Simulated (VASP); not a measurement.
Input of a VASP 6.6.1 run:

File POSCAR:

```
GaP
1.0
    3.8417188846      0.0000000000      0.0000000000
   -1.9208594423      3.3270261483      0.0000000000
    0.0000000000      0.0000000000      6.3329327300
Ga P
2 2
Direct
    0.3333333333      0.6666666667      0.0000544900
    0.6666666667      0.3333333333      0.5000544900
    0.3333333333      0.6666666667      0.3739455100
    0.6666666667      0.3333333333      0.8739455100
```

INCAR.step1

```
SYSTEM = GaP
PREC     = Accurate       ! precision mode
ENCUT    = 520            ! plane-wave cutoff, eV
EDIFF    = 1E-6           ! SCF threshold, eV
ISMEAR   = -1             ! smearing method
SIGMA    = 0.05           ! smearing width, eV
LREAL    = .False.        ! projectors in reciprocal space
LASPH    = .True.         ! aspherical terms in the spheres
NELM     = 80             ! most SCF steps
ALGO     = Normal         ! electronic algorithm
ISIF     = 2              ! what is computed and relaxed
LWAVE    = .False.        ! write WAVECAR
LCHARG   = .True.         ! write CHGCAR
GGA      = PS             ! functional
```

File KPOINTS.step1:

```
Automatic mesh
0
Gamma
  8 8 4
  0 0 0
```

File INCAR.step2:

```
SYSTEM = GaP
PREC     = Accurate       ! precision mode
ENCUT    = 520            ! plane-wave cutoff, eV
EDIFF    = 1E-6           ! SCF threshold, eV
ISMEAR   = 0              ! smearing method
SIGMA    = 0.05           ! smearing width, eV
LREAL    = .False.        ! projectors in reciprocal space
LASPH    = .True.         ! aspherical terms in the spheres
NELM     = 80             ! most SCF steps
ALGO     = Normal         ! electronic algorithm
ISIF     = 2              ! what is computed and relaxed
LWAVE    = .False.        ! write WAVECAR
LCHARG   = .False.        ! write CHGCAR
GGA      = PS             ! functional
ICHARG   = 11             ! starting density
```

File KPOINTS.step2:

```
path GMKGALHA,LM,KH
10
line-mode
reciprocal
 0.0000000000  0.0000000000  0.0000000000  G
 0.5000000000  0.0000000000  0.0000000000  M

 0.5000000000  0.0000000000  0.0000000000  M
 0.3333333333  0.3333333333  0.0000000000  K

 0.3333333333  0.3333333333  0.0000000000  K
 0.0000000000  0.0000000000  0.0000000000  G

 0.0000000000  0.0000000000  0.0000000000  G
 0.0000000000  0.0000000000  0.5000000000  A

 0.0000000000  0.0000000000  0.5000000000  A
 0.5000000000  0.0000000000  0.5000000000  L

 0.5000000000  0.0000000000  0.5000000000  L
 0.3333333333  0.3333333333  0.5000000000  H

 0.3333333333  0.3333333333  0.5000000000  H
 0.0000000000  0.0000000000  0.5000000000  A

 0.5000000000  0.0000000000  0.5000000000  L
 0.5000000000  0.0000000000  0.0000000000  M

 0.3333333333  0.3333333333  0.0000000000  K
 0.3333333333  0.3333333333  0.5000000000  H
```

Potentials or basis: VASP PAW PBE potentials, release 64 (Ga_d, P).

Command:

```bash
$ cat potpaw_PBE.64/Ga_d/POTCAR potpaw_PBE.64/P/POTCAR > POTCAR
$ cp INCAR.step1 INCAR
$ cp KPOINTS.step1 KPOINTS
$ mpirun -np 1 vasp_std > vasp.out
$ cp INCAR.step2 INCAR
$ cp KPOINTS.step2 KPOINTS
$ mpirun -np 1 vasp_std > vasp.out
```

What does it give for the band gap on the k mesh?

1.28 eV, direct.

Estimate the band gap along the path.

1.28 eV, direct.

Levels at the corners of the path, in eV from the valence-band top:
```csv
point,band 16,band 17,band 18,band 19,band 20,band 21
Γ,-0.19,0.00,0.00,1.28,1.77,3.58
M,-2.78,-2.52,-1.22,1.41,2.80,3.71
M,-2.78,-2.52,-1.22,1.41,2.80,3.71
K,-3.17,-3.17,-2.92,2.08,4.96,4.96
K,-3.17,-3.17,-2.92,2.08,4.96,4.96
Γ,-0.19,0.00,0.00,1.28,1.77,3.58
Γ,-0.19,0.00,0.00,1.28,1.77,3.58
A,-0.71,-0.71,-0.71,2.06,2.06,4.36
A,-0.71,-0.71,-0.71,2.06,2.06,4.36
L,-2.21,-2.13,-2.13,1.58,1.58,2.93
L,-2.21,-2.13,-2.13,1.58,1.58,2.93
H,-4.03,-1.76,-1.76,2.39,2.39,4.70
H,-4.03,-1.76,-1.76,2.39,2.39,4.70
A,-0.71,-0.71,-0.71,2.06,2.06,4.36
L,-2.21,-2.13,-2.13,1.58,1.58,2.93
M,-2.78,-2.52,-1.22,1.41,2.80,3.71
K,-3.17,-3.17,-2.92,2.08,4.96,4.96
H,-4.03,-1.76,-1.76,2.39,2.39,4.70
```

Caveat: the log is that of the step along the path at fixed density, whose energy, stress, charges and moments have no meaning. PBEsol gaps usually lie below the measured ones, often by a third to a half.

Time and hardware: the PBEsol band structure behind this (4 atoms in its input) took 3.4 min of wall time on one MPI rank of Intel Xeon Platinum 8375C (Ice Lake). The host was shared with other jobs.
